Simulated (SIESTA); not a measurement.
InTe under changes of volume

One of the cells (29.218 Å³/atom); the others are scaled copies at fixed shape and fractional positions:

```
Te In
1.0
     0.00000    3.08000    3.08000
     3.08000    0.00000    3.08000
     3.08000    3.08000    0.00000
Te In
1 1
Cartesian
  3.0800 3.0800 3.0800
  0.0000 0.0000 0.0000
```

* Program: SIESTA 5.4.2
* Functional: PBE
* Potentials or basis: PseudoDojo 0.4 standard (PBE files)
* Basis: TZDP (energy shift 0.002 Ry; radii capped at 9.5 bohr)
* Grid cutoff: 500 Ry
* Energy shift: 0.002 Ry
* k mesh: 8 × 8 × 8
* Occupations: fermi-dirac, width 0.05 eV
* Spin: no spin polarisation

```csv
volume (Å³/atom),energy over the lowest point (meV/atom),pressure (GPa)
27.465,83.71,7.8
28.049,58.25,6.3
28.634,37.89,4.9
29.218,22.23,3.7
29.802,11.82,2.6
30.387,?,?
30.971,0.00,0.7
```

What does the run at 30.387 Å³/atom give?

Energy over the lowest point 4.25 meV/atom; pressure 1.6 GPa.

Worked out: A Birch-Murnaghan fit of order 3 (a polynomial in V^(-2/3)) to the other rows has its minimum at 31.57 Å³/atom, just outside them, with B0 = V·E''(V) = 36 GPa and B' = 6.7. It gives 4.17 meV/atom at 30.387 Å³/atom, against the run's 4.25, and -dE/dV = 1.6 GPa, against 1.6.

Energies are extrapolated to zero smearing.

Caveats: semicore shells carry a single zeta, which can move pressures by several GPa and volumes by a few percent; the basis of atomic orbitals isn't converged, which shifts pressures, moduli and gaps.

Run times: 7 timed runs behind this (PBE single point; inputs of 2 atoms) took 84 s to 1.7 min of wall time each (median 95 s), on one thread of Arm Neoverse V1. Launch command of the longest: `siesta < InTe.fdf > InTe.out 2>&1`. The hosts were shared with other jobs.
